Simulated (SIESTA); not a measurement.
# TaSe2 under changes of volume

One of the cells (23.469 Å³/atom); the others are scaled copies at fixed shape and fractional positions:

```xyz
3
Lattice="3.5098 0.0000 0.0000 -1.7549 3.0396 0.0000 0.0000 0.0000 6.5996" Properties=species:S:1:pos:R:3 pbc="T T T"
Ta    0.0000    0.0000    0.0000
Se    0.0000    2.0264    1.6275
Se    1.7549    1.0132    4.9721
```

The cell is a database's computed one.

* Program: SIESTA 5.4.2
* Functional: LDA
* Potentials or basis: PseudoDojo 0.4 standard (LDA files)
* Basis: DZP (energy shift 0.003 Ry; two zetas on semicore shells)
* Grid cutoff: 800 Ry
* Energy shift: 0.003 Ry
* k mesh: 9 × 9 × 4
* Occupations: fermi-dirac, width 0.05 eV
* Spin: no spin polarisation

```tsv
volume (Å³/atom)	energy over the lowest point (meV/atom)	pressure (GPa)	largest force (eV/Å)
22.061	?	?	?
22.531	0.92	1.6	0.855
23.000	0.00	-0.9	0.526
23.469	5.88	-3.0	0.219
23.939	17.86	-5.0	0.061
24.408	35.26	-6.8	0.324
24.878	57.55	-8.4	0.570
```

Problem. What does the run at 22.061 Å³/atom give?

Solution. Energy over the lowest point 9.40 meV/atom; pressure 4.3 GPa; largest force 1.213 eV/Å.

Worked out: A Birch-Murnaghan fit of order 3 (a polynomial in V^(-2/3)) to the other rows has its minimum at 22.82 Å³/atom with B0 = V·E''(V) = 118 GPa and B' = 4.5 at fixed shape and positions, which overstates the stiffness. It gives 9.48 meV/atom at 22.061 Å³/atom, against the run's 9.40, and -dE/dV = 4.3 GPa, against 4.3.

Energies are extrapolated to zero smearing.

Caveats: short orbitals over semicore shells can move pressures by several GPa; the basis of atomic orbitals isn't converged, which shifts pressures, moduli and gaps; forces of over 1 eV/Å show positions far from the minimum, so gaps and moduli don't describe the material at rest (some runs).

Run times: 7 timed runs behind this (LDA single point; inputs of 3 atoms) needed 2.3 to 3.1 min of wall time each (median 2.6 min), on one thread of Intel Xeon at 2.5 GHz (Skylake/Cascade Lake). Launch command of the longest: `siesta TaSe2.fdf > TaSe2.out 2>&1`. The hosts were shared with other jobs, which can slow a run.
